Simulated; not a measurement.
## Notes on Ba2HN

```
CELL_PARAMETERS angstrom
4.06917 0.00000 0.00000
-2.03459 3.52401 0.00000
0.00000 -2.34934 6.90425
ATOMIC_POSITIONS crystal
N 0.50000 0.00000 0.50000
Ba 0.24004 0.48008 0.72012
Ba 0.75996 0.51992 0.27988
H 0.00000 0.00000 0.00000
```

The numbers come from plane-wave PAW DFT: PBE, no spin polarisation, 420 eV, 8×8×8 Γ-centred k points, fermi-dirac occupations (width 0.1 eV). Nothing was relaxed.

Formation energy: -0.50 eV an atom against the elements' usual phases (free molecules for gases, crystals otherwise, with no correction for O₂ or N₂), so it is bound against them; other compounds may still compete. Relaxing would lower it.
Forces: The largest is on Ba2 (and as large on other atoms): 0.24 eV/Å, components (0.00, 0.00, -0.24). It makes 57° with the line to a nearest neighbour, N1 at 2.80 Å.
Stress: The pressure is -1.2 GPa (compression positive), so with the atoms held at these fractions the cell would first shrink.
Electronic structure: The gap is 1.13 eV, indirect (the least direct gap found is 1.39 eV).
Contacts: N–Ba at 2.80 Å: least valence density 0.23 e/Å³ and ELF 0.15 there, a closed-shell (ionic or weak) contact. Ba–H at 3.04 Å: least valence density 0.08 e/Å³ and ELF 0.10 there, a closed-shell (ionic or weak) contact. These are pseudo-fields; inside the PAW spheres they differ from the all-electron ones.
Charges: Bader charges in e: Ba +1.26, H -0.75, N -1.76. In the mean Ba gives up most and N takes most.

Origin: a database entry at a rescaled volume.

The run behind this (4 atoms in its input) took 20 s on one thread (processor not recorded). The program was a development build.
